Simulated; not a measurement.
(001) slab cut from the bulk of NbAs$_{2}$, C2/m (No. 12); the slab's formula is NbAs3:

```
CELL_PARAMETERS angstrom
3.36132 0.00000 0.00000
-1.68066 4.66652 0.00000
0.00000 0.00000 22.15605
ATOMIC_POSITIONS crystal
As 0.55658 0.07650 0.33851
As 0.29733 0.55799 0.35580
Nb 0.70816 0.37965 0.44020
As 0.99223 0.94779 0.46692
As 0.27030 0.50393 0.53308
Nb 0.55437 0.07207 0.55980
As 0.96520 0.89374 0.64420
As 0.70595 0.37523 0.66149
```

These are results of an electronic-structure code, DFT PBEsol, scalar-relativistic, plane waves, PAW, not measurements. Plane waves to 420 eV, a k mesh through Γ of 11×8×1 on the computed 8-atom cell and Gaussian smearing (0.10 eV); no spin polarisation. A dipole correction removes the field between periodic images along c.

Q: What forces act on the atoms?

A:
| atom | Fx (eV/Å) | Fy (eV/Å) | Fz (eV/Å) |
| --- | --- | --- | --- |
| As1 | -0.002 | 1.345 | -0.664 |
| As2 | -0.001 | -1.182 | 0.572 |
| Nb3 | 0.002 | 0.065 | -0.127 |
| As4 | -0.006 | -0.363 | -0.078 |
| As5 | 0.006 | 0.363 | 0.078 |
| Nb6 | -0.002 | -0.065 | 0.127 |
| As7 | 0.001 | 1.182 | -0.572 |
| As8 | 0.002 | -1.345 | 0.664 |

Cost: 1 run of about 1.9 core-minutes, on AMD EPYC 7R43 (Zen 3) (shared hosts).